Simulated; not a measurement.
All numbers below come from DFT PBE, scalar-relativistic, plane waves, PAW. Settings: cutoff 420 eV, Γ-centred meshes spaced at most about 0.3 Å⁻¹, and about 0.25 Å⁻¹ or finer for metals (2π included), Gaussian smearing. No spin polarisation.

Each guess is relaxed in cell and atoms at zero pressure, on a coarse mesh first where it starts far from rest and then on a converged one. The steps can't lower the symmetry of the start, but it can rise. Energies are static (0 K, no zero-point motion).

Two unrelaxed guesses for LaSiRu:

A.

```yaml
crystal:
  lattice:
    - [4.44268, 0.00000, 0.00000]
    - [-2.22134, 3.84747, 0.00000]
    - [0.00000, 0.00000, 6.96403]
  atoms:
    - { symbol: La, position: [0.00000, 0.00000, 0.50000] }
    - { symbol: La, position: [0.00000, 0.00000, 0.00000] }
    - { symbol: Si, position: [0.66667, 0.33333, 0.21150] }
    - { symbol: Si, position: [0.66667, 0.33333, 0.78850] }
    - { symbol: Ru, position: [0.33333, 0.66667, 0.71137] }
    - { symbol: Ru, position: [0.33333, 0.66667, 0.28863] }
```

B.

```yaml
crystal:
  lattice:
    - [4.18048, 0.00000, 0.00000]
    - [-2.09024, 3.62041, 0.00000]
    - [0.00000, 0.00000, 4.52676]
  atoms:
    - { symbol: La, position: [0.66667, 0.33333, 0.00000] }
    - { symbol: Si, position: [0.33333, 0.66667, 0.50000] }
    - { symbol: Ru, position: [0.00000, 0.00000, 0.50000] }
```

**Question.** Which guess leads to the lower structure, and by how much?

**Answer.** Both fall into one structure. A: P-6m2 at 19.8 Å³/atom → P-6m2 at 21.9 Å³/atom; B: P-6m2 at 22.8 Å³/atom → P-6m2 at 21.9 Å³/atom. Conventional cell: a = 4.146 Å, c = 4.408 Å. Around La lie 6 Si at 3.25 Å, 6 Ru at 3.25 Å, 6 La at 4.15 Å and 2 La at 4.41 Å; Si is surrounded by 3 Ru at 2.39 Å and 6 La at 3.25 Å; Ru is surrounded by 3 Si at 2.39 Å and 6 La at 3.25 Å.

```
La Si Ru
1.0
     4.14625    0.00000    0.00000
    -2.07312    3.59076    0.00000
     0.00000    0.00000    4.40807
La Si Ru
1 1 1
Direct
  0.66667 0.33333 0.00000
  0.33333 0.66667 0.50000
  0.00000 0.00000 0.50000
```

Cells without such a test can be saddle points. Shaken at random and relaxed again, the end of A came back. This end isn't the lowest form computed: that has space group P4/nmm (No. 129), is reached from a Materials Project cell and lies 194 meV/atom below it. Some types were kept out of the candidates beforehand, so the set may lack a known form.
